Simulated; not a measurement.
# ScCuO2: which magnetic state does the SCF reach?, part 2 of 2

Is ScCuO2 magnetic at this level, in which order, and do all starts find it? Single-point runs from several starts follow. The cell (8 atoms) is ScCuO₂ in its deposited structure (space group R-3m, primitive cell doubled). Source: COD entry 1539824, which need not be the ambient phase.

DFT PBE+U, PAW, plane waves, scalar-relativistic; U − J = 5.7 eV on Cu d. Earlier steps stand in the parts before.

**7. Moments ++ scaled by 0.65, plain SCF**

input.yaml reads:

```yaml
crystal:
  lattice:
    - [1.60774899, 0.92823431, 5.69633]
    - [-3.21549797, 1.85646862, 11.39266]
    - [0.0, -1.85646862, 5.69633]
  atoms:
    - { symbol: Sc, position: [0.5, 0.25, 0.5] }
    - { symbol: Sc, position: [0.5, 0.75, 0.5] }
    - { symbol: O, position: [0.1052, 0.0526, 0.1052] }
    - { symbol: O, position: [0.1052, 0.5526, 0.1052] }
    - { symbol: O, position: [0.8948, 0.4474, 0.8948] }
    - { symbol: O, position: [0.8948, 0.9474, 0.8948] }
    - { symbol: Cu, position: [0.0, 0.0, 0.0], spin: 0.65 }
    - { symbol: Cu, position: [0.0, 0.5, 0.0], spin: 0.65 }
magnetization:
  spin_polarized: true
hamiltonian:
  xc: pbe
  pseudopotentials: { kind: paw }
  hubbard: { sites: [{ species: Cu, l: d, u_eff: 5.7 }] }
basis:
  ecutwfc: 420
kpoints:
  mp_grid: { grid: [6, 3, 6] }
scf:
  occupations: { method: fermi_dirac, width: 0.1 }
  lower_state_search: "off"
output:
  forces: true
  stress: true
```

The log of the run, shortened:

```text
[... 29 lines as in an earlier run ...]
Starting moments: Σ|m| = 1.3 μB on 2 of 8 sites
[... 2 lines as in an earlier run ...]
[...]
SCF iter   1: F=—  HF=-19798.968559 eV  |F-HF|=—  |Δ(HF+E_count)|=         —  Δρ=6.31e-2 (↑3.24e-2 ↓6.31e-2)  dr2=2.42e0  dr2_m=1.59e0  M=0.000 μB ∫|m|=0.192 μB  β_m=0.30  ethr=2.87e-3  ⟨swp⟩=1.0  Hψ=14727  notcnv=0
[...]
[... 1 line as in an earlier run ...]
[...]
spin-set hold released at iteration 8 (site moments contracting): the magnetisation degrees of freedom join the quasi-Newton model from the next iteration; the mixer history was flushed
[...]
SCF iter  17: F=-19799.140356 eV  HF=-19799.140356 eV  |F-HF|=1.82e-11  |Δ(HF+E_count)|=   1.19e-9  Δρ=1.13e-7 (↑1.13e-7 ↓1.11e-7)  dr2=6.87e-11  dr2_m=2.45e-12  M=-0.000 μB ∫|m|=0.000 μB  ethr=1.41e-12  ⟨swp⟩=1.0  Hψ=8777  notcnv=0
WARN: the starting moments were not kept: the SCF closed with an absolute magnetisation of 1.6e-6 μB, where they sum to 1.3 μB in size (2 sites). That is at most 0.1 of that sum. Measured as dr2_m measures the in/out step, that magnetisation stands 4.1e-13 eV from none, at or under the [...]
SCF converged after 17 iterations
Magnetization: -0.0000 μB (42.0000 up, 42.0000 down)
Absolute magnetization: 0.0000 μB (∫|ρ↑−ρ↓|, with the PAW one-centre terms)
Spin contamination: 0.0000 ħ² per cell (⟨S²⟩ above its minimum at these occupations)
[...]
Free energy (F): -19799.140356 eV
[...]
E sigma→0 (E₀):  -19799.140356 eV
Entropy (-TS):   -0.000000 eV (-0.000 meV/atom)
Fermi energy:    10.223554 eV
[... 32 lines left out: energy terms, forces, stress ...]
Occupation matrices written to <dir>
```

It took 18 s on 2 threads of an x86-64 CPU, shared host; peak memory 0.72 GiB.

Nothing new: the 17 iterations lead to the state found in step 2 (non-magnetic).

**8. A moment on one site alone, plain SCF**

Edit input.yaml of step 7 so:

```diff
@@ -12,4 +12,4 @@
     - { symbol: O, position: [0.8948, 0.9474, 0.8948] }
-    - { symbol: Cu, position: [0.0, 0.0, 0.0], spin: 0.65 }
-    - { symbol: Cu, position: [0.0, 0.5, 0.0], spin: 0.65 }
+    - { symbol: Cu, position: [0.0, 0.0, 0.0], spin: 1.0 }
+    - { symbol: Cu, position: [0.0, 0.5, 0.0] }
 magnetization:
```

The log of the run, shortened:

```text
[... 19 lines as in an earlier run ...]
Magnetic group: BNS 12.58 (UNI 65), of the structure as read, at distance tolerance 4.7e-5 Å
[... 9 lines as in an earlier run ...]
Starting moments: Σ|m| = 1 μB on 1 of 8 sites
[... 2 lines as in an earlier run ...]
[...]
SCF iter   1: F=—  HF=-19798.900886 eV  |F-HF|=—  |Δ(HF+E_count)|=         —  Δρ=6.22e-2 (↑4.15e-2 ↓6.22e-2)  dr2=2.43e0  dr2_m=1.85e0  M=0.000 μB ∫|m|=0.159 μB  β_m=0.30  ethr=2.88e-3  ⟨swp⟩=1.0  Hψ=14414  notcnv=0
[...]
[... 1 line as in an earlier run ...]
[...]
spin-set hold released at iteration 8 (site moments contracting): the magnetisation degrees of freedom join the quasi-Newton model from the next iteration; the mixer history was flushed
[...]
SCF iter  17: F=-19799.140356 eV  HF=-19799.140356 eV  |F-HF|=3.93e-10  |Δ(HF+E_count)|=   1.05e-9  Δρ=7.21e-7 (↑7.21e-7 ↓6.98e-7)  dr2=1.57e-9  dr2_m=1.85e-11  M=-0.000 μB ∫|m|=0.000 μB  ethr=2.25e-11  ⟨swp⟩=1.5  Hψ=8592  notcnv=0
WARN: the starting moments were not kept: the SCF closed with an absolute magnetisation of 4.1e-6 μB, where they sum to 1 μB in size (1 site). That is at most 0.1 of that sum. Measured as dr2_m measures the in/out step, that magnetisation stands 3.7e-12 eV from none, at or under the [...]
SCF converged after 17 iterations
Magnetization: -0.0000 μB (42.0000 up, 42.0000 down)
Absolute magnetization: 0.0000 μB (∫|ρ↑−ρ↓|, with the PAW one-centre terms)
Spin contamination: 0.0000 ħ² per cell (⟨S²⟩ above its minimum at these occupations)
[...]
Free energy (F): -19799.140356 eV
[...]
E sigma→0 (E₀):  -19799.140356 eV
Entropy (-TS):   -0.000000 eV (-0.000 meV/atom)
Fermi energy:    10.223551 eV
[... 32 lines left out: energy terms, forces, stress ...]
Occupation matrices written to <dir>
```

It took 19 s on 2 threads of an x86-64 CPU, shared host; peak memory 0.75 GiB.

The run ends in the same state as step 2 (non-magnetic); it took 17 iterations.

**9. Parallel moments, Broyden mixing, no switch to direct minimisation**

Edit input.yaml of step 8 so:

```diff
@@ -13,3 +13,3 @@
     - { symbol: Cu, position: [0.0, 0.0, 0.0], spin: 1.0 }
-    - { symbol: Cu, position: [0.0, 0.5, 0.0] }
+    - { symbol: Cu, position: [0.0, 0.5, 0.0], spin: 1.0 }
 magnetization:
@@ -27,2 +27,4 @@
   lower_state_search: "off"
+  algorithm: density_mixing
+  mixing: { algorithm: broyden, beta: 0.3 }
 output:
```

The log of the run, shortened:

```text
[... 29 lines as in an earlier run ...]
Starting moments: Σ|m| = 2 μB on 2 of 8 sites
[... 3 lines as in an earlier run ...]
SCF iter   1: F=—  HF=-19798.590462 eV  |F-HF|=—  |Δ(HF+E_count)|=         —  Δρ=8.35e-2 (↑5.13e-2 ↓8.35e-2)  dr2=2.36e0  dr2_m=3.75e0  M=0.000 μB ∫|m|=0.300 μB  β_m=0.30  ethr=2.80e-3  ⟨swp⟩=1.0  Hψ=14686  notcnv=0
[... 2 lines as in an earlier run ...]
[...]
spin-set hold released at iteration 8 (site moments contracting): the magnetisation degrees of freedom join the quasi-Newton model from the next iteration; the mixer history was flushed
[...]
SCF iter  17: F=-19799.140356 eV  HF=-19799.140356 eV  |F-HF|=3.43e-9  |Δ(HF+E_count)|=   6.65e-9  Δρ=1.94e-6 (↑1.94e-6 ↓1.47e-6)  dr2=7.50e-9  dr2_m=5.93e-11  M=0.000 μB ∫|m|=0.000 μB  ethr=1.68e-12  ⟨swp⟩=1.0  Hψ=10096  notcnv=0
WARN: the starting moments were not kept: the SCF closed with an absolute magnetisation of 8.8e-6 μB, where they sum to 2 μB in size (2 sites). That is at most 0.1 of that sum. Measured as dr2_m measures the in/out step, that magnetisation stands 2.0e-11 eV from none, at or under the [...]
this state was not tested for a lower state beside it, because the mixer in use, unlike msr1, does not test its closes by its own steps (another_mixer; see scf.mixing.algorithm and scf.lower_state_search)
SCF converged after 17 iterations
Magnetization: 0.0000 μB (42.0000 up, 42.0000 down)
Absolute magnetization: 0.0000 μB (∫|ρ↑−ρ↓|, with the PAW one-centre terms)
Spin contamination: 0.0000 ħ² per cell (⟨S²⟩ above its minimum at these occupations)
[...]
Free energy (F): -19799.140356 eV
[...]
E sigma→0 (E₀):  -19799.140356 eV
Entropy (-TS):   -0.000000 eV (-0.000 meV/atom)
Fermi energy:    10.223569 eV
[... 32 lines left out: energy terms, forces, stress ...]
Occupation matrices written to <dir>
```

Run time: 18 s. Hardware: 2 threads of an x86-64 CPU, shared host; peak memory 0.72 GiB.

Nothing new: the 17 iterations lead to the state found in step 2 (non-magnetic).

**10. Parallel moments, spin not held back in the first iterations, no switch to direct minimisation**

Edit input.yaml of step 9 so:

```diff
@@ -28,3 +28,3 @@
   algorithm: density_mixing
-  mixing: { algorithm: broyden, beta: 0.3 }
+  mixing: { spin_hold: "off" }
 output:
```

The log of the run, shortened:

```text
[... 29 lines as in an earlier run ...]
Starting moments: Σ|m| = 2 μB on 2 of 8 sites
[... 3 lines as in an earlier run ...]
SCF iter   1: F=—  HF=-19798.590462 eV  |F-HF|=—  |Δ(HF+E_count)|=         —  Δρ=8.35e-2 (↑5.13e-2 ↓8.35e-2)  dr2=2.36e0  dr2_m=3.75e0  M=0.000 μB ∫|m|=0.300 μB  β_m=0.30  ethr=2.80e-3  ⟨swp⟩=1.0  Hψ=14686  notcnv=0
[... 2 lines as in an earlier run ...]
[...]
SCF iter  12: F=-19799.140356 eV  HF=-19799.140356 eV  |F-HF|=2.16e-9  |Δ(HF+E_count)|=   3.62e-9  Δρ=1.02e-6 (↑7.82e-7 ↓1.02e-6)  dr2=2.18e-9  dr2_m=1.74e-11  M=-0.000 μB ∫|m|=0.000 μB  ethr=5.61e-12  ⟨swp⟩=1.0  Hψ=9437  notcnv=0
WARN: the starting moments were not kept: the SCF closed with an absolute magnetisation of 5.4e-6 μB, where they sum to 2 μB in size (2 sites). That is at most 0.1 of that sum. Measured as dr2_m measures the in/out step, that magnetisation stands 8.8e-12 eV from none, at or under the [...]
SCF converged after 12 iterations
Magnetization: -0.0000 μB (42.0000 up, 42.0000 down)
Absolute magnetization: 0.0000 μB (∫|ρ↑−ρ↓|, with the PAW one-centre terms)
Spin contamination: 0.0000 ħ² per cell (⟨S²⟩ above its minimum at these occupations)
[...]
Free energy (F): -19799.140356 eV
[...]
E sigma→0 (E₀):  -19799.140356 eV
Entropy (-TS):   -0.000000 eV (-0.000 meV/atom)
Fermi energy:    10.223567 eV
[... 32 lines left out: energy terms, forces, stress ...]
Occupation matrices written to <dir>
```

It took 16 s on 2 threads of an x86-64 CPU, shared host; peak memory 0.72 GiB.

Nothing new: the 12 iterations lead to the state found in step 2 (non-magnetic).

**11. The runs side by side**

```
step  iterations  state  moments of Cu7 Cu8 (μB)  total (μB)  gap (eV)  pressure (GPa)  above lowest (meV/atom)
   2          17      1                0.00 0.00        0.00      3.02             4.5                      0.0
   3          17      1                0.00 0.00        0.00      3.02             4.5                      0.0
   4          10      1                0.00 0.00        0.00      3.02             4.5                      0.0
   5          13      1                0.00 0.00        0.00      3.02             4.5                      0.0
   6          16      1                0.00 0.00        0.00      3.02             4.5                      0.0
   7          17      1                0.00 0.00        0.00      3.02             4.5                      0.0
   8          17      1                0.00 0.00        0.00      3.02             4.5                      0.0
   9          17      1                0.00 0.00        0.00      3.02             4.5                      0.0
  10          12      1                0.00 0.00        0.00      3.02             4.5                      0.0
```

States are numbered from the lowest. Starts by step: 2 parallel moments, plain SCF; 3 opposed moments +-, plain SCF; 4 no spin polarisation; 5 spin on, no moments given (the program may seed its own), plain SCF; 6 parallel moments scaled by 0.2, plain SCF; 7 moments ++ scaled by 0.65, plain SCF; 8 a moment on one site alone, plain SCF; 9 parallel moments, Broyden mixing, no switch to direct minimisation; 10 parallel moments, spin not held back in the first iterations, no switch to direct minimisation.

The 9 runs of this session took 2.4 min in all, from 11 s to 25 s each.

Decimal logarithm of the largest residual (eV) by iteration, counted through all cycles of a run (7 of the 9 runs):

```
iteration  step 2  step 3  step 4  step 5  step 6  step 7  step 8
        1     0.6     0.6     0.4     0.4     0.4     0.4     0.4
        2     0.3     0.3     0.0    -0.1    -0.1    -0.1     0.0
        3     0.0     0.0    -0.5    -0.1    -0.5    -0.4    -0.3
        4    -0.3    -0.3    -1.3    -0.4    -1.4    -0.6    -0.6
        5    -0.5    -0.5    -1.9    -0.6    -1.8    -0.9    -0.8
        7    -1.1    -1.1    -3.4    -2.9    -2.5    -1.4    -1.4
        8    -1.3    -1.3    -5.1    -3.1    -2.7    -1.7    -1.6
       10    -2.9    -2.8    -7.7    -3.9    -2.9    -2.6    -4.1
       11    -4.3    -4.2       -    -4.9    -4.3    -4.4    -3.9
       13    -5.9    -5.9       -    -7.7    -6.0    -5.8    -5.2
       14    -6.4    -6.6       -       -    -6.2    -6.2    -6.4
       16    -8.9    -8.9       -       -    -9.4    -8.9    -7.7
       17   -10.3   -10.3       -       -       -   -10.2    -8.8
```

**12. What came out**

The summary covers parts 1 to 2.

```
                      quantity                    value
               distinct states  1 from 9 converged runs
lowest state from plain starts             non-magnetic
                  total moment         0.00 μB per cell
             gap on the k-mesh                  3.02 eV
                      pressure                  4.5 GPa
                 largest force               1.418 eV/Å
```

**Reading.** The 9 converged runs end in 1 distinct state. Spin polarisation gains nothing here: every starting moment dies out. The search isn't exhaustive: larger magnetic cells and non-collinear orders weren't tried.
